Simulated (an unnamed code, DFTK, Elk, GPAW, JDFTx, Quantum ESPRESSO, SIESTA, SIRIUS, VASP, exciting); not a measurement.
## BP: programs and potentials compared

```xyz
2
Lattice="0.0000 2.2690 2.2690 2.2690 0.0000 2.2690 2.2690 2.2690 0.0000" Properties=species:S:1:pos:R:3 pbc="T T T"
P     3.4035    3.4035    3.4035
B     0.0000    0.0000    0.0000
```

Alike in all runs: task equation of state; functional PBE; k mesh 10 × 10 × 10; occupations fermi-dirac, width 0.05 eV; no spin polarisation; no spin-orbit coupling.

| program and potentials | plane-wave cutoff (eV) | notes | equilibrium volume (Å³/atom) | bulk modulus (GPa) |
| --- | --- | --- | --- | --- |
| DFTK, PseudoDojo SR PBE 0.4.1 standard (PBE) | 1034 | - | 11.75 | 161.2 |
| JDFTx, PseudoDojo-SR-PBE-0.5-standard | 1034 | - | 11.75 | 161.2 |
| SIRIUS, all-electron FP-LAPW, apw+lo standard | - | - | 11.76 | 161.5 |
| unnamed code, all-electron LAPW, scalar-relativistic | - | - | 11.76 | 161.9 |
| GPAW, GPAW PAW data sets (gpaw-data 1.2.1) | 800 | - | 11.79 | 162.1 |
| VASP, PBE PAW files B, P, 520 eV | 520 | - | 11.75 | 161.7 |
| Elk, all-electron APW+lo, large basis | - | - | 11.76 | 162.0 |
| SIESTA, files PseudoDojo sr-pbe-0.4.1-standard, DZP (energy shift 0.003 Ry) | - | atomic basis | 12.00 | 157.8 |
| unnamed code, unnamed-code PAW (earlier soft set) | 420 | - | 11.76 | 161.9 |
| SIRIUS, PseudoDojo 0.4.1 PBE standard (scalar relativistic) | 1054 | - | 11.75 | 161.2 |
| Quantum ESPRESSO, SSSP 1.3 efficiency PBE | 748 | - | 11.76 | 161.8 |
| exciting, all-electron LAPW+lo, shipped species files, valence relativity iora* | - | - | 11.76 | 162.2 |

The equilibrium volume spans 11.75 (VASP, PBE PAW files B, P, 520 eV) to 12.00 Å³/atom (SIESTA, files PseudoDojo sr-pbe-0.4.1-standard, DZP (energy shift 0.003 Ry)), with all-electron results at 11.76. The bulk modulus spans 157.8 (SIESTA, files PseudoDojo sr-pbe-0.4.1-standard, DZP (energy shift 0.003 Ry)) to 162.2 GPa (exciting, all-electron LAPW+lo, shipped species files, valence relativity iora*), with all-electron results at 161.5 to 162.2. Rows in atomic bases carry the error of their basis and grid, which can be large.

The functional is the same throughout but for its coding, so the spread measures potentials, basis and numerics; runs on potential files found faulty are left out.

Run times (inputs of 2 atoms): PBE equation of state in the unnamed code (2 runs), 6.4 to 44 s each on one thread. The hosts were shared, so the times are rough. The unnamed code was a development build. The version of Quantum ESPRESSO was 7.5.
